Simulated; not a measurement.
Ti2GeC, 8 atoms in the cell. Symmetry: P6_3/mmc, No. 194, hexagonal system. Conventional cell: a = 3.087 Å, b = 3.087 Å, c = 12.916 Å, α = 90.00°, β = 90.00°, γ = 120.00°. Around Ge (site symmetry -6m2) lie 6 Ti at 2.74 Å and 6 Ge at 3.09 Å. Ti (site symmetry 3m) is surrounded by 3 C at 2.12 Å. Around C (site symmetry -3m) lie 6 Ti at 2.12 Å. The cell is a database's computed one.

```yaml
Program: an electronic-structure code
Task: band structure
Functional: r2SCAN
Potentials_or_basis: built-in PAW
Cutoff: "500 eV (not typed: the program's choice for these potentials)"
k_mesh: 10 × 10 × 2
Occupations: fermi-dirac, width 0.05 eV
Spin: no spin polarisation
Path: "[[\"G\", \"M\", \"K\", \"G\", \"A\", \"L\", \"H\", \"A\"], [\"L\", \"M\"], [\"K\", \"H\"]]"
Points_for_each_segment_of_the_path: 10
```

Potentials or basis: built-in PAW.

Launch:

```bash
$ dft run input.yaml --threads 4 --pin off --max-ram 11264MiB --backend cpu --events-out ev --progress --plain --runs-dir out
```

Hardware: 4 threads of Intel(R) Xeon(R) Processor @ 2.50GHz (Skylake/Cascade Lake), with other jobs on the host.

Estimate the wall time of this run.

Wall time 27 s on 4 threads of Intel(R) Xeon(R) Processor @ 2.50GHz (Skylake/Cascade Lake), on a shared host, peak memory 0.9 GiB. Counts: scf iterations 8, plane waves 2735, k points 28, bands 62.
